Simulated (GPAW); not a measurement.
Co:

```
CELL_PARAMETERS angstrom
2.47200 0.00000 0.00000
-1.23600 2.14081 0.00000
0.00000 0.00000 4.02114
ATOMIC_POSITIONS crystal
Co 0.66667 0.33333 0.75000
Co 0.33333 0.66667 0.25000
```

| Item | Value |
| --- | --- |
| Program | GPAW 26.7.0 |
| Task | relaxation of cell and atoms |
| Functional | PBEsol |
| Potentials or basis | PAW data sets generated in the run's folder for this functional |
| Cutoff | 600 eV |
| Basis | pw |
| k mesh | 9 × 9 × 5 |
| Occupations | fermi-dirac, width 0.05 eV |
| Spin | collinear spin, ferromagnetic start |
| Starting moments | [2.0, 2.0] μB |

At the start: pressure -6.4 GPa; volume 10.64 Å³/atom.

Problem. Where does the relaxation end?

Solution. Over 6 steps the energy falls by 3.0 meV/atom and the volume is 10.37 Å³/atom (-2.6 %); space group P6_3/mmc (No. 194, to 0.05 Å); moment 3.05 μB per cell.

Step by step:
```tsv
step	energy change (eV)	largest force (eV/Å)	pressure (GPa)	volume (Å³)
1	0.0000	0.0001	-6.39	21.28
2	-0.0046	0.0000	-4.27	21.09
3	-0.0057	0.0000	0.20	20.71
4	-0.0059	0.0000	0.02	20.73
5	-0.0060	0.0000	-0.10	20.74
6	-0.0061	0.0000	-0.08	20.73
```

Final structure:
```xyz
2
Lattice="2.4536 0.0000 0.0000 -1.2268 2.1248 0.0000 0.0000 0.0000 3.9771" Properties=species:S:1:pos:R:3 pbc="T T T"
Co    1.2268    0.7083    2.9828
Co    0.0000    1.4166    0.9943
```

Caveat: each step starts from the last one's moments, so a moment once lost doesn't come back; the real-space grid changes only in steps as the cell moves.

The PBEsol cell relaxation behind this (2 atoms in its input) took 1.8 min (wall time) on one thread of Arm Neoverse V2. The host was shared, so the time is rough.
